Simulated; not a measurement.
## AgCl: field gradients at two levels of theory

Cell: an entry of the Crystallography Open Database (COD) (listed for 8.6 GPa) whose atoms were relaxed with PBE, the cell held.

```
CELL_PARAMETERS angstrom
3.53000 0.00000 0.00000
0.00000 4.01100 0.00000
-0.97255 0.00000 5.15201
ATOMIC_POSITIONS crystal
Ag 0.13515 0.25000 0.20186
Ag 0.86485 0.75000 0.79814
Cl 0.33349 0.25000 0.72616
Cl 0.66651 0.75000 0.27384
```

Sites (sets of like atoms) are named by element and the number of their first atom in this list.

First run. Method: Kohn–Sham DFT, PBE, plane waves and PAW, scalar-relativistic, 420 eV cutoff, Γ-centred 10×8×7 k-points, Fermi–Dirac smearing 0.01 eV.

```tsv
site	atom	V_zz (10²¹ V/m²)	η
Ag	1	2.33	0.25
Cl	3	-3.91	0.14
```

Second run. The same atoms and settings, except that the functional is r2SCAN and the cutoff is 500 eV.

Task: What does the second run give?

Result: 

```csv
site,atom,V_zz,η,change of V_zz
Ag,1,2.76,0.15,+0.43
Cl,3,-3.51,0.07,+0.40
```

The largest change of V_zz is on Ag, from 2.33 to 2.76. In per cent, |V_zz| changes by +18 on Ag, -10 on Cl (all sites that start above 0.5).

For the first run: At this cell the PBE pressure is 10 GPa, so with PBE the cell would grow if it were relaxed. Without spin–orbit coupling (the program notes it for Ag) the gradients can shift by some per cent, and by up to a factor of two, as the program warns.
For the second run: At this cell the r2SCAN pressure is 8 GPa, so with r2SCAN the cell would grow if it were relaxed. Without spin–orbit coupling (the program notes it for Ag) the gradients can shift by some per cent, and by up to a factor of two, as the program warns.

Timing: of two timed runs behind this (inputs of 4 atoms), the shorter took 49 s of wall time and the longer 66 s, on one thread of Arm Neoverse V2. Launch command: `dft run input.yaml --threads 1 --pin off --max-ram 3072MiB --backend cpu --events-out ev --progress --plain --runs-dir out`. The hosts were shared, and the program was a development build.
